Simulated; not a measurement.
## Calculated ⁴³Ca NMR of the central transition for Ca5Si2N6

Cell: a Materials Project structure (computed, not necessarily an observed phase), atoms as given.

```
Ca Si N
1.0
     4.90487   -3.02007    0.00000
     4.90487    3.02007    0.00000
    -2.26635    0.00000   12.52284
Ca Si N
10 4 12
Direct
  0.67509 0.19544 0.50099
  0.38115 0.61885 0.75000
  0.93224 0.76098 0.28371
  0.61885 0.38115 0.25000
  0.80456 0.32491 0.99901
  0.19544 0.67509 0.00099
  0.76098 0.93224 0.78371
  0.32491 0.80456 0.49901
  0.06776 0.23902 0.71629
  0.23902 0.06776 0.21629
  0.90708 0.64643 0.57589
  0.64643 0.90708 0.07589
  0.35357 0.09292 0.92411
  0.09292 0.35357 0.42411
  0.39070 0.30676 0.85249
  0.89750 0.98504 0.12736
  0.34492 0.20660 0.06224
  0.98504 0.89750 0.62736
  0.60930 0.69324 0.14751
  0.65508 0.79340 0.93776
  0.01496 0.10250 0.37264
  0.30676 0.39070 0.35249
  0.79340 0.65508 0.43776
  0.10250 0.01496 0.87264
  0.20660 0.34492 0.56224
  0.69324 0.60930 0.64751
```

Atom numbers follow the list; atoms alike are taken as one site, whose name carries the number of the first.

The numbers come from a DFT calculation (PBE, plane waves and PAW, scalar-relativistic, 420 eV cutoff, Γ-centred 6×6×3 k-points, Fermi–Dirac smearing 0.02 eV).

⁴³Ca has I = 7/2 and Q = -40.80 mb (Pyykkö 2018); at 9.4 T its Larmor frequency is ν₀ = 27.0 MHz. Only the quadrupole interaction is simulated: positions count from each site's isotropic chemical shift, and shift anisotropy, dipolar and J coupling are left out.

Simulated pattern of one Ca site (static powder, Gaussian broadening 0.8 kHz):

(offset (kHz), height): (-12.92, 0), (-12.27, 5), (-11.62, 31), (-10.97, 46), (-10.32, 49), (-9.66, 52), (-9.01, 55), (-8.36, 59), (-7.71, 64), (-7.06, 72), (-6.41, 87), (-5.76, 100), (-5.11, 84), (-4.46, 72), (-3.81, 67), (-3.16, 63), (-2.51, 61), (-1.86, 60), (-1.20, 59), (-0.55, 59), (0.10, 55), (0.75, 49), (1.40, 51), (2.05, 56), (2.70, 65), (3.35, 87), (4.00, 95), (4.65, 62), (5.30, 48), (5.95, 31), (6.60, 5), (7.26, 0)

Q: Which |C_Q| and η does the pattern imply?

A: The pattern spans 18.0 kHz before broadening and its centre of gravity is at -2.75 kHz, which fixes P_Q; the places of the horns and steps fix η. That gives P_Q = 5.39 MHz, |C_Q| = 5.29 MHz and η = 0.34, the values that the calculation gives site Ca3 (5 N at 2.32–2.48 Å). The other sites have |C_Q| = 4.55, 4.77 MHz. The sign of C_Q can't be read from the pattern.

The largest force is 0.4 eV/Å, so the atoms aren't at the calculated equilibrium and relaxing them would move these values.

The run behind this (26 atoms in its input) took 2.5 min on one thread of Intel Xeon Platinum 8259CL (Skylake/Cascade Lake). The command was `dft run input.yaml --threads 1 --pin off --max-ram 2560MiB --backend cpu --events-out ev --progress --plain --runs-dir out`. The host was shared with other jobs. The program was a development build.
